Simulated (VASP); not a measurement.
A run of VASP 6.6.1 is set up as follows.

File INCAR:

```
SYSTEM = Sb7Mo3
PREC = Accurate
ENCUT = 300
EDIFF = 1E-7
ISMEAR = 1
SIGMA = 0.1
LREAL = .FALSE.
LASPH = .TRUE.
NELM = 80
ALGO = Normal
ISIF = 3
LWAVE = .FALSE.
LCHARG = .FALSE.
GGA = PE
IBRION = 2
NSW = 90
EDIFFG = -0.005
```

Contents of KPOINTS:

```
regular mesh
0
G
  3 3 3
  0 0 0
```

File POSCAR:

```
Sb7Mo3                                  
1.0
   -4.8218051322      4.8218051322      4.8218051322
    4.8218051322     -4.8218051322      4.8218051322
    4.8218051322      4.8218051322     -4.8218051322
  Sb              Mo            
    14     6
Direct
     0.7500000000000000    0.2500000000000000    0.5000000000000000
     0.5000000000000000    0.2500000000000000    0.7500000000000000
     0.5000000000000000    0.7500000000000000    0.2500000000000000
     0.2500000000000000    0.5000000000000000    0.7500000000000000
     0.7500000000000000    0.5000000000000000    0.2500000000000000
     0.2500000000000000    0.7500000000000000    0.5000000000000000
     0.3206460987645735    0.3206460987645735    0.3206460987645735
     0.0000000000000000    0.0000000000000000    0.3206460987645735
     0.3206460987645735    0.0000000000000000    0.0000000000000000
     0.0000000000000000    0.3206460987645735    0.0000000000000000
     0.6793539012354265    0.0000000000000000    0.0000000000000000
     0.0000000000000000    0.6793539012354265    0.0000000000000000
     0.0000000000000000    0.0000000000000000    0.6793539012354265
     0.6793539012354265    0.6793539012354265    0.6793539012354265
     0.3419126353321302    0.3419126353321302    0.0000000000000000
     0.0000000000000000    0.3419126353321302    0.3419126353321302
     0.0000000000000000    0.6580873646678699    0.6580873646678699
     0.6580873646678699    0.0000000000000000    0.6580873646678699
     0.3419126353321302    0.0000000000000000    0.3419126353321302
     0.6580873646678699    0.6580873646678699    0.0000000000000000
```

Potentials or basis: VASP PAW PBE potentials, release 64 (Sb, Mo).

Command:

```console
$ cat potpaw_PBE.64/Sb/POTCAR potpaw_PBE.64/Mo/POTCAR > POTCAR
$ mpirun -np 8 vasp_std > vasp.out
```

(1) Estimate the band gap on the k mesh.

Answers

(1) none (metal or under the smearing width).

Caveat: the relaxation stopped at its first step, so nothing moved.

Cost: the PBE cell relaxation behind this (20 atoms in its input) needed 16 s of wall time on 8 MPI ranks of Intel Xeon Platinum 8559C (Emerald Rapids). The host was shared with other jobs, which can slow a run.
